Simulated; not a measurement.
# Si3Mo5: ab initio molecular dynamics

Theory: DFT PBE, scalar-relativistic, plane waves, PAW. Settings: plane waves to 420 eV, k-mesh 3×3×4 (shifted by 0.0, 0.0, 0.5 steps), Fermi–Dirac smearing 0.078 eV. The mesh is coarse. No spin polarisation.

16 atoms, starting at 1.02 times the perfect crystal's volume (space group P6_3/mcm); Langevin thermostat at 900 K (friction 0.02 fs⁻¹), fixed cell; 145 steps of 3 fs. The run is short and not equilibrated. The crystal has no gap, and so coarse a mesh can leave errors of tens of meV/atom and of a GPa or more.

First frame:

```yaml
crystal:
  lattice:
    - [7.34629, 0.00000, 0.00000]
    - [-3.67315, 6.36208, 0.00000]
    - [0.00000, 0.00000, 5.09802]
  atoms:
    - { symbol: Si, position: [0.40492, 0.41746, 0.72991] }
    - { symbol: Si, position: [0.60137, 0.00748, 0.76543] }
    - { symbol: Si, position: [0.00183, 0.63391, 0.76028] }
    - { symbol: Si, position: [0.59410, 0.61194, 0.23028] }
    - { symbol: Si, position: [0.40873, 0.00852, 0.23023] }
    - { symbol: Si, position: [0.99252, 0.38938, 0.24620] }
    - { symbol: Mo, position: [0.66602, 0.34625, 0.00384] }
    - { symbol: Mo, position: [0.31406, 0.67141, 0.99536] }
    - { symbol: Mo, position: [0.31283, 0.67563, 0.48471] }
    - { symbol: Mo, position: [0.67008, 0.33442, 0.49805] }
    - { symbol: Mo, position: [0.74417, 0.77579, 0.72659] }
    - { symbol: Mo, position: [0.24339, 0.02482, 0.74978] }
    - { symbol: Mo, position: [0.00689, 0.24365, 0.75591] }
    - { symbol: Mo, position: [0.22391, 0.23976, 0.23815] }
    - { symbol: Mo, position: [0.75328, 0.00329, 0.25162] }
    - { symbol: Mo, position: [0.99893, 0.76648, 0.23649] }
```

```
Mean temperature over the second half                                                                                                                                                     : 795 K
Mean pressure over the second half (kinetic part included)                                                                                                                                : 0.1 GPa
Mean potential energy above the perfect crystal (relaxed, at volume ratio 1; besides heat the difference comes from the volume, 2 % larger; the free energy holds the electrons' entropy) : 97 meV/atom
Mean-square drift of Mo from first to last step (mean shift of all atoms removed)                                                                                                         : 0.03 Å²
Mean-square drift of Si from first to last step (mean shift of all atoms removed)                                                                                                         : 0.03 Å²
```

Along the run (potential energy from its first value; pressure with the kinetic part):

| t (fs) | T (K) | ΔE_pot (meV/atom) | P (GPa) |
| --- | --- | --- | --- |
| 0.0 | 844 | 0.0 | -2.3 |
| 15.0 | 630 | 16.1 | -1.9 |
| 30.0 | 872 | 47.0 | -0.4 |
| 45.0 | 578 | 76.1 | 0.5 |
| 60.0 | 802 | 77.1 | 0.6 |
| 75.0 | 754 | 65.0 | 0.2 |
| 90.0 | 814 | 71.9 | 0.7 |
| 105.0 | 987 | 68.2 | 0.8 |
| 120.0 | 742 | 69.6 | 0.2 |
| 135.0 | 870 | 75.4 | 0.3 |
| 150.0 | 889 | 62.5 | 0.0 |
| 165.0 | 1049 | 29.7 | -0.9 |
| 180.0 | 884 | 42.1 | -0.8 |
| 195.0 | 742 | 72.5 | 0.5 |
| 210.0 | 836 | 57.5 | 0.4 |
| 225.0 | 799 | 62.2 | 0.8 |
| 240.0 | 874 | 65.4 | 1.1 |
| 255.0 | 1062 | 84.4 | 1.2 |
| 270.0 | 818 | 88.3 | 0.5 |
| 285.0 | 946 | 59.0 | 0.0 |
| 300.0 | 762 | 64.2 | 0.5 |
| 315.0 | 816 | 61.5 | 0.4 |
| 330.0 | 912 | 32.1 | -1.0 |
| 345.0 | 681 | 50.8 | -0.7 |
| 360.0 | 621 | 53.8 | -0.5 |
| 375.0 | 709 | 38.9 | -0.7 |
| 390.0 | 861 | 31.3 | -0.6 |
| 405.0 | 606 | 42.4 | -0.1 |
| 420.0 | 775 | 39.5 | 0.2 |
| 435.0 | 876 | 24.9 | -0.4 |

Cost: 1 run of about 82 core-minutes (earlier runs that led there not counted), on Intel Xeon Processor @ 2.70GHz (shared hosts).